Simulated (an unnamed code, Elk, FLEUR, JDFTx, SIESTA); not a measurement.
## Fitting the PBEsol energy curve of RuSi

Symmetry: Pm-3m, No. 221, cubic system. Conventional cell: a = 2.916 Å, b = 2.916 Å, c = 2.916 Å, α = 90.00°, β = 90.00°, γ = 90.00°. Around Ru (site symmetry m-3m) lie 8 Si at 2.53 Å. Around Si (site symmetry m-3m) lie 8 Ru at 2.53 Å.

The cell comes from a database or a generator and needn't be the stable form of this composition.

The cell was scaled at fixed shape and fractions and run with SIESTA, files PseudoDojo sr-pbesol-0.4.1-standard, DZP (energy shift 0.003 Ry; two zetas on semicore shells); PBEsol, k mesh 9 × 9 × 9 on the cell of 2 atoms, fermi-dirac occupations of 0.05 eV, no spin polarisation, no spin-orbit coupling. Energies are those that the program minimises, any entropy of the smearing included. For a metal such a mesh isn't converged to the digits shown.

```tsv
V (Å³/atom)	energy over the lowest row (meV/atom)
11.6551	48.89
11.9031	22.40
12.1511	6.47
12.3990	0.00
12.6470	?
12.8950	12.09
13.1430	28.88
```

Task: Fit the third-order Birch-Murnaghan form, give V0, B0 and B′, and predict the energy left open.

Result: With y = (V0/V)^(2/3), E = E0 + (9 V0 B0/16) [(y - 1)³ B′ + (y - 1)² (6 - 4y)]. Least squares through the rows shown give V0 = 12.4572 Å³/atom, E0 = -0.19 meV, B0 = 271.2 GPa (1 eV/Å³ = 160.218 GPa) and B′ = 4.24, with a largest miss of 0.04 meV. At V = 12.6470 the form with these constants gives 2.19 meV; the run gave 2.25 meV an atom. Other set-ups at this level, from all their volumes (Å³/atom, GPa): Elk, all-electron APW+lo, large basis: V0 12.340, B0 278.6; FLEUR, all-electron, FLAPW: V0 12.336, B0 278.6; JDFTx, PseudoDojo-SR-PBEsol-0.4.1-standard with smoothed tails: V0 12.344, B0 278.3; the unnamed code, all-electron LAPW, scalar-relativistic: V0 12.334, B0 278.5.

Wall-clock times with 2 atoms in the input, where recorded: PBEsol equation of state in the unnamed code, 27 s on one thread of Intel Xeon 6975P-C (Granite Rapids). The hosts were shared, and the unnamed code was a development build.
